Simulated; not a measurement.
## TlS under strains and displacements

Theory: DFT PBE, scalar-relativistic, plane waves, PAW.

Cutoff 420 eV; k points 12×12×12 on the computed 2-atom cell (Γ-centred); Gaussian smearing, width 0.10 eV; no spin polarisation.

Reference cell:

```xyz
2
Lattice="3.5956 0.0000 0.0000 0.0000 3.5956 0.0000 0.0000 0.0000 3.5956" Properties=species:S:1:pos:R:3 pbc="T T T"
Tl    1.7978    1.7978    1.7978
S     0.0000    0.0000    0.0000
```

Each variant moves atoms of this cell by the vectors given, if any (Å), and then applies a symmetric strain (tensor components, Cartesian axes). The reference cell isn't relaxed at this level. Energies are per atom at zero smearing, counted from the lowest variant. Pressure is positive in compression.

1. strain (xx yy zz yz xz xy, %) -3.07 -3.07 -3.07 0.00 0.00 0.00
2. strain (xx yy zz yz xz xy, %) 0.87 0.87 0.87 0.00 0.00 0.00
3. strain (xx yy zz yz xz xy, %) 1.61 1.61 1.61 0.00 0.00 0.00
4. strain (xx yy zz yz xz xy, %) 4.74 4.74 4.74 0.00 0.00 0.00

```tsv
variant	ΔE (meV/atom)	P (GPa)	space group
1	35.1	5.84	Pm-3m
2	0.0	-0.80	Pm-3m
3	4.1	-1.63	Pm-3m
4	47.9	-4.06	Pm-3m
```

Spin–orbit coupling is left out, which can shift energies with elements as heavy as these. Spin polarisation was left out, and a magnetic state may lie lower.

Timing: 4 timed runs behind this (PBE single point; inputs of 2 atoms) took 7.1 to 8.2 s of wall time each, on one thread (processor not recorded). Launch command: `dft run input.yaml --threads 1 --pin off --max-ram 1331MiB --backend cpu --events-out ev --progress --plain --runs-dir out`. The program was a development build.
